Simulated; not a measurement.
# Collinear states of NaNiO$_{2}$

Level of theory: DFT PBE, scalar-relativistic, plane waves, PAW.

```
CELL_PARAMETERS angstrom
1.47259 0.85020 5.17285
-1.47259 0.85020 5.17285
0.00000 -1.70040 5.17285
ATOMIC_POSITIONS crystal
Na 0.50000 0.50000 0.50000
Ni 0.00000 0.00000 0.00000
O 0.26897 0.26897 0.26897
O 0.73103 0.73103 0.73103
```

```json
{"plane-wave cutoff": "420 eV", "Γ-centred k-mesh": "18×18×18", "occupation rule": "Gaussian smearing, 0.1 eV", "list of starting moments (μB, in atom order)": "0 2 0 0", "check for lower electronic states after the SCF": "off"}
```

All runs keep this geometry, which isn't relaxed for the lowest state (largest force there 0.015 eV/Å, pressure 5.8 GPa; forces reach 0.13 eV/Å in another state) and needn't be a stable compound; relaxing each order can shift differences of a few meV. A propagation vector, in units of the reciprocal vectors, doubles the cell, which takes an equally dense mesh. The large starts are 0 3.5 0 0 μB. The small starts are 0 0.5 0 0 μB. No Hubbard U is used, and semilocal functionals often make open-shell oxides metallic. Site moments are spin moments in atom-centred spheres that scale with the neighbour distance. The states are those that the runs reached from these starts; a lower one can exist.

Starts tried: no spin; ferromagnetic; large parallel starting moments; antiferromagnetic, doubled cell, propagation vector (0, 0, 1/2); antiferromagnetic, doubled cell, propagation vector (0, 1/2, 1/2); antiferromagnetic, doubled cell, propagation vector (1/2, 1/2, 1/2); small parallel starting moments. Which state comes out lowest, and what are the moments?

The lowest state is ferromagnetic, reached from the start “ferromagnetic” and the start “large parallel starting moments” and the start “small parallel starting moments”, with site moments (μB) Ni +0.77, O +0.09 (×2). The next state lies only 0.23 meV/atom higher, which mesh, smearing and relaxation can turn, so the order isn't settled.

```csv
start,ends,energy above lowest (meV/atom),site moments (μB),gap on mesh (eV),P (GPa)
no spin,non-magnetic,42.6,none over 0.05,metal,5.5
ferromagnetic,ferromagnetic,0.00,"Ni +0.77, O +0.09 (×2)",metal,5.8
large parallel starting moments,ferromagnetic,0.00,"Ni +0.77, O +0.09 (×2)",metal,5.8
"antiferromagnetic, doubled cell, propagation vector (0, 0, 1/2)",antiferromagnetic,8.34,"Ni +0.77, Ni -0.77",metal,5.8
"antiferromagnetic, doubled cell, propagation vector (0, 1/2, 1/2)",antiferromagnetic,8.60,"Ni +0.78, Ni -0.78",metal,5.8
"antiferromagnetic, doubled cell, propagation vector (1/2, 1/2, 1/2)",antiferromagnetic,0.23,"Ni +0.76, O -0.09 (×2), O +0.09 (×2), Ni -0.76",metal,5.8
small parallel starting moments,ferromagnetic,0.00,"Ni +0.77, O +0.09 (×2)",metal,5.8
```

Cost: 7 runs of about 22 core-minutes in all, on Arm Neoverse V1 (shared hosts).